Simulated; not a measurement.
A first try at a convergence test of the plane-wave cutoff of CuI, space group F-43m, using the DFT code, driven from Python.

Script `ecut_cui.py`:
```python
'''Cutoff test for CuI.'''

import dft as az
import numpy as np
from tabulate import tabulate

XC = 'pbe'
KMESH = (6, 6, 6)
SMEARING = 'fixed'
MAX_ITERATIONS = 80


def main() -> None:
    vectors = np.array([
        [0.0, 3.0315, 3.0315],
        [3.0315, 0.0, 3.0315],
        [3.0315, 3.0315, 0.0],
    ])
    crystal = (
        az.Lattice.of(vectors)
        .atom('Cu', (0.51575, 0.51575, 0.51575))
        .atom('I', (0.0, 0.0, 0.0))
    )

    calculation = (
        crystal.calculation()
        .functional(XC)
        .kpoints(*KMESH)
        .occupations(SMEARING)
        .scf(max_iterations=MAX_ITERATIONS)
    )

    rows = []
    for value in [300, 350, 400, 450, 500, 550]:
        report = calculation.basis(value).run(threads=1).report
        rows.append((value, report['free_energy_ev'] / len(report['lattice']['sites']), report['n_iterations'], report['n_pw']))

    print(tabulate(rows, headers=['cutoff (eV)', 'F/atom (eV)', 'iterations', 'plane waves'], floatfmt='.4f', tablefmt='simple'))

    # differences from the last row
    for row in rows[:-1]:
        shift = 1000 * (row[1] - rows[-1][1])
        print(f'{row[0]}: {shift:+.2f} meV/atom' + ('  (within 2 meV)' if abs(shift) < 2 else ''))


if __name__ == '__main__':
    main()
```

```console
$ python ecut_cui.py
DeckWarning: basis.ecutwfc = 300 eV is below the records' recommended 420 eV, and the density's cutoff is lower with it unless basis.ecutrho_ratio is high enough to keep the records' density cutoff: compare with a run at a higher cutoff
RunWarning: iter 1: σ=0 fill of 18 bands saw a band overlap (occupied 7.8914 eV > unoccupied 7.7731 eV) — on an unconverged iterate often a transient of an unconverged empty band; one that stands at the close is told there (band_overlap_at_count); if the run fails to converge, the spectrum is likely genuinely metallic at σ=0 — use a smearing of finite width or the tetrahedron method (which not every kind of run takes: see the entry of scf.occupations.method in the input reference), with at [...]
RunWarning: the bands overlap at the fill by count (18 filled at each k-point of a channel): the highest filled level, 7.881447 eV at k-index 31, stands 0.0733 eV over the lowest empty one, 7.808196 eV at k-index 12, so that a fill of the lowest levels lies lower and no gap is reported. A metal, or a carrier in a host's bands, wants a smearing of finite width or the tetrahedron method (`scf.occupations.method`). A defect's level that its images broaden is meant whole, and this fill is then the [...]
DeckWarning: basis.ecutwfc = 350 eV is below the records' recommended 420 eV, and the density's cutoff is lower with it unless basis.ecutrho_ratio is high enough to keep the records' density cutoff: compare with a run at a higher cutoff
DeckWarning: basis.ecutwfc = 400 eV is below the records' recommended 420 eV, and the density's cutoff is lower with it unless basis.ecutrho_ratio is high enough to keep the records' density cutoff: compare with a run at a higher cutoff
  cutoff (eV)    F/atom (eV)    iterations    plane waves
-------------  -------------  ------------  -------------
          300     -7068.7315             7            645
          350     -7068.8701             7            869
          400     -7068.8755             6            965
          450     -7068.8768             6           1243
          500     -7068.8778             6           1411
          550     -7068.8781             6           1639
300: +146.57 meV/atom
350: +7.99 meV/atom
400: +2.62 meV/atom
450: +1.25 meV/atom  (within 2 meV)
500: +0.25 meV/atom  (within 2 meV)
```
(Warnings from the package without file and line, shortened, repeats left out.)

The script ran to its end, but the result can't be trusted. Why?

The fault: Cartesian positions are read as fractions. The change:

```diff
--- before
+++ after
@@ -20,3 +20,3 @@
         az.Lattice.of(vectors)
-        .atom('Cu', (0.51575, 0.51575, 0.51575))
+        .atom('Cu', (0.25, 0.25, 0.25))
         .atom('I', (0.0, 0.0, 0.0))
```

With that change:

Running `python ecut_cui.py` prints:
```text
DeckWarning: basis.ecutwfc = 300 eV is below the records' recommended 420 eV, and the density's cutoff is lower with it unless basis.ecutrho_ratio is high enough to keep the records' density cutoff: compare with a run at a higher cutoff
DeckWarning: basis.ecutwfc = 350 eV is below the records' recommended 420 eV, and the density's cutoff is lower with it unless basis.ecutrho_ratio is high enough to keep the records' density cutoff: compare with a run at a higher cutoff
DeckWarning: basis.ecutwfc = 400 eV is below the records' recommended 420 eV, and the density's cutoff is lower with it unless basis.ecutrho_ratio is high enough to keep the records' density cutoff: compare with a run at a higher cutoff
  cutoff (eV)    F/atom (eV)    iterations    plane waves
-------------  -------------  ------------  -------------
          300     -7069.0259             7            645
          350     -7069.1752             7            869
          400     -7069.1813             6            965
          450     -7069.1828             6           1243
          500     -7069.1839             6           1411
          550     -7069.1842             6           1639
300: +158.32 meV/atom
350: +8.97 meV/atom
400: +2.85 meV/atom
450: +1.43 meV/atom  (within 2 meV)
500: +0.31 meV/atom  (within 2 meV)
```
(Warnings from the package without file and line.)

What to keep in mind:
- Of the deposited cell: the entry's cell lengths or inner coordinates differ somewhat from later room-temperature determinations.
- Without a Hubbard U or exact exchange, semilocal functionals often make such 3d compounds metallic or too weakly gapped.
- The structure is a deposited one; some such entries were measured under pressure or heat, so a shift against it needn't be the functional's error alone.
- Shifts are counted from the last row, which is itself no proven limit.
- Run time: 8.2 s on 1 thread of Arm Neoverse V2, on a shared host, peak memory 0.41 GiB.
